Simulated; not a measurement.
Crystal: HgS.

```
CELL_PARAMETERS angstrom
0.00000 2.92585 2.92585
2.92585 0.00000 2.92585
2.92585 2.92585 0.00000
ATOMIC_POSITIONS crystal
Hg 0.00000 0.00000 0.00000
S 0.75000 0.75000 0.75000
```

Measurements of this composition are mostly on another form, of space group No. 152.

* Program: an electronic-structure code
* Task: relaxation of cell and atoms
* Functional: RPBE
* Dispersion: D3(BJ)
* Potentials or basis: built-in PAW
* Cutoff: 420 eV (not typed: the program's choice for these potentials)
* k mesh: 8 × 8 × 8
* Occupations: fermi-dirac, width 0.05 eV
* Spin: no spin polarisation

At the start: volume 25.05 Å³/atom.

**Question.** Where does the relaxation end?

**Answer.** It ends after 4 steps and the volume is 23.89 Å³/atom (-4.6 %); space group F-43m (No. 216, to 0.05 Å).

Step by step:
```csv
step,energy change (eV),largest force (eV/Å),volume (Å³)
1,0.0000,0.0000,50.09
2,-0.0225,0.0000,47.72
3,-0.0225,0.0000,47.78
4,-0.0220,0.0000,47.78
```

Final structure:
```
CELL_PARAMETERS angstrom
0.00000 2.88011 2.88011
2.88011 0.00000 2.88011
2.88011 2.88011 0.00000
ATOMIC_POSITIONS crystal
Hg 0.00000 0.00000 0.00000
S 0.75000 0.75000 0.75000
```

Caveat: the plane-wave basis is chosen anew once the cell has moved, so the energies of steps on either side of that aren't comparable; the PAW data sets come from PBE, with cores solved anew for the run's functional, which leaves a small shift of forces and pressure.

Time and hardware: the RPBE+D3(BJ) cell relaxation behind this (2 atoms in its input) took 4.5 s of wall time on 2 threads of Arm Neoverse V1, with a peak memory of 0.33 GiB. Command: `dft run input.yaml --threads 2 --pin off --max-ram 5120MiB --backend cpu --events-out ev --progress --plain --runs-dir out`. The host was shared with other jobs. The program was a development build.
